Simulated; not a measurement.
Debugging a surface slab of SnO, space group P4/nmm (the Python package of the program (0.2.0)).

Input file `POSCAR`:
```text
SnO
1.0
   3.79860000    0.00000000    0.00000000
   0.00000000    3.79860000    0.00000000
   0.00000000    0.00000000    4.84080000
Sn O
2 2
Direct
   0.50000000    0.00000000    0.23690000
   0.00000000    0.50000000    0.76310000
   0.00000000    0.00000000    0.00000000
   0.50000000    0.50000000    0.00000000
```

Notebook, run cell by cell (the value of a cell's last expression is shown):

```python
import dft
from ase.build import surface
from ase.io import read
import numpy as np
```

```python
atoms = read("old_POSCAR", format="vasp")
# the plane is named in the basis of this cell
slab = surface(atoms, (0, 1, 0), 2, vacuum=6.0)
slab.pbc = True

print(slab.get_chemical_formula(), "area {:.3f} A^2, cell height {:.2f} A".format(np.linalg.norm(np.cross(slab.cell[0], slab.cell[1])), slab.cell[2, 2]))
```

    Traceback (most recent call last):
      File "<cell 2>", line 1, in <module>
        atoms = read("old_POSCAR", format="vasp")
      ...
    FileNotFoundError: [Errno 2] No such file or directory: 'old_POSCAR'

What is wrong, and how is it mended?

The fault: the structure file's name is wrong. The correction:

```diff
--- before
+++ after
@@
 # %%
-atoms = read("old_POSCAR", format="vasp")
+atoms = read("POSCAR", format="vasp")
 # the plane is named in the basis of this cell
```

The cells in order, each with its output:

(earlier cells as before)

In [2]:
```python
atoms = read("POSCAR", format="vasp")
# the plane is named in the basis of this cell
slab = surface(atoms, (0, 1, 0), 2, vacuum=6.0)
slab.pbc = True

print(slab.get_chemical_formula(), "area {:.3f} A^2, cell height {:.2f} A".format(np.linalg.norm(np.cross(slab.cell[0], slab.cell[1])), slab.cell[2, 2]))
```
```text
O4Sn4 area 18.388 A^2, cell height 17.70 A
```

In [3]:
```python
def common(structure):
    return (
        dft.Crystal.from_ase(structure).calculation()
        .functional(dft.Functional.PBE)
        .basis(510)
        .occupations("Fermi-Dirac", width=0.05)
    )
```

In [4]:
```python
job = (
    common(slab)
    .kpoints(4, 4, 1)
    .electric_field(axis=3, dipole_correction=True)
    .potential()
    .forces()
)
outcome = job.run(threads=1, backend="cpu")
data = outcome.report
```
```text
RunWarning: efield: at this solve's end the planar-averaged density reaches 1.41e-5 e/Å³ inside the ramp window [0.8935, 0.1065] (bound 1e-5 e/Å³); the window's nearer edge stands 4.12 Å from this solve's nearest atom along the axis. Its work functions, free [...]
RunWarning: The output density's exchange-correlation potential varies sharply where the density is thin. Do not read a vacuum level from v_tot or v_xc, or from such a field of the output density. On a cell that repeats whose density bears no net charge and [...]
```

In [5]:
```python
data["kweights"]
```
Out [5]:
```text
[0.0625, 0.125, 0.0625, 0.125, 0.25, 0.125, 0.0625, 0.125, 0.0625]
```

In [6]:
```python
print(f"slab free energy {data['free_energy_ev']:.4f} eV, Fermi level {data['fermi_energy_ev']:.3f} eV")
face = data["work_function"]
print("work function (eV), upper and lower face:", *(round(face[k], 3) for k in ("phi_plus_ev", "phi_minus_ev") if face.get(k) is not None))
print(f"dipole {face['dipole_moment_e_ang']:+.4f} e A")
```
```text
slab free energy -26365.8667 eV, Fermi level 2.008 eV
work function (eV), upper and lower face: 3.909 3.907
dipole -0.0002 e A
```

In [7]:
```python
print("z (A) and force along z (eV/A)")
for site, force in sorted(zip(outcome.lattice.sites, data["forces_ev_ang"]), key=lambda pair: pair[0].position_ang[2]):
    print(f"{site.symbol:3s} {site.position_ang[2]:8.3f} {force[2]:9.4f}")
```
```text
z (A) and force along z (eV/A)
Sn     6.000    0.2247
O      6.000    0.0499
Sn     7.899   -0.8162
O      7.899    0.0636
Sn     9.799    0.8160
O      9.799   -0.0634
Sn    11.698   -0.2248
O     11.698   -0.0499
```

What to keep in mind:
- Total energies depend on the potentials; only differences at equal settings carry meaning. A total without «per atom» is that of the whole cell that was run.
- The density doesn't vanish in the vacuum (a short gap or a low cutoff), which blurs the vacuum level.
- The zero of the levels is a convention of the potentials, so an absolute Fermi energy is no work function.
- In a crystal with a gap the Fermi level's place inside it depends on smearing and mesh.
- In a slab with a gap the Fermi level, and so this work function, hangs on the smearing.
- The starting cell is as deposited in a crystallographic database; the results hold for this polymorph, which needn't be the stable one.
- Warnings are shown shortened and without file and line.
- The slab is thin and cut from the structure as given; a cut can leave two unlike or polar faces, and the surface energy is then their mean. Miller indices refer to the vectors of the cell as typed, and the lattice isn't relaxed for this functional, so relaxation and surface energy can hold strain.
- Hardware and time: 22 s on 1 thread of Arm Neoverse V2, with other jobs on the host, peak memory 0.65 GiB.
